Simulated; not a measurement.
Wanted: the native input for a run.

```yaml
Task: single point
Functional: PBE
Potentials_or_basis: built-in PAW
Cutoff: "420 eV (not typed: the program's choice for these potentials)"
k_mesh: 7 × 7 × 7
Occupations: gaussian, width 0.017 eV
Spin: no spin polarisation
```

SnS:

```
Sn S
1.0
     2.07400   -5.74000    0.00000
     2.07400    5.74000    0.00000
     0.00000    0.00000    4.17700
Sn S
2 2
Direct
  0.12000 0.88000 0.75000
  0.88000 0.12000 0.25000
  0.34900 0.65100 0.75000
  0.65100 0.34900 0.25000
```

Measurements of this composition are mostly on another form, of space group No. 62.

The input as run:

input.yaml

```yaml
crystal:
  lattice:
    - [2.074, -5.74, 0.0]
    - [2.074, 5.74, 0.0]
    - [0.0, 0.0, 4.177]
  atoms:
    - { symbol: Sn, position: [0.12, 0.88, 0.75] }
    - { symbol: Sn, position: [0.88, 0.12, 0.25] }
    - { symbol: S, position: [0.349, 0.651, 0.75] }
    - { symbol: S, position: [0.651, 0.349, 0.25] }
hamiltonian:
  xc: pbe
  pseudopotentials: { kind: paw }
kpoints:
  mp_grid: { grid: [7, 7, 7] }
scf:
  occupations: { method: gaussian, width: 0.017 }
output:
  forces: true
  stress: true
  eigenvalues: true
  write_density: true
  write_potential: true
  elf: true
  volumetric_format: npy
```

Potentials or basis: built-in PAW.

Launch:

```sh
$ dft run input.yaml --threads 2 --pin off --max-ram 5632MiB --backend cpu --events-out ev --progress --plain --runs-dir out
```

It gave:

| Quantity | Value |
| --- | --- |
| Pressure | -1.4 GPa |
| Largest force | 0.427 eV/Å |
| Band gap on the k mesh | 0.85 eV, indirect (least direct gap 0.98 eV) |

Caveat: odd divisions of the mesh miss points on the zone boundary, where band edges often lie, so the gap on the mesh can be too wide; spin-orbit coupling is left out, which moves the levels of the heavy elements; the cell was measured hot, at 905 K.

It took 7 s on 2 threads of Intel(R) Xeon(R) Processor @ 2.70GHz (shared host), peak memory 0.48 GiB.
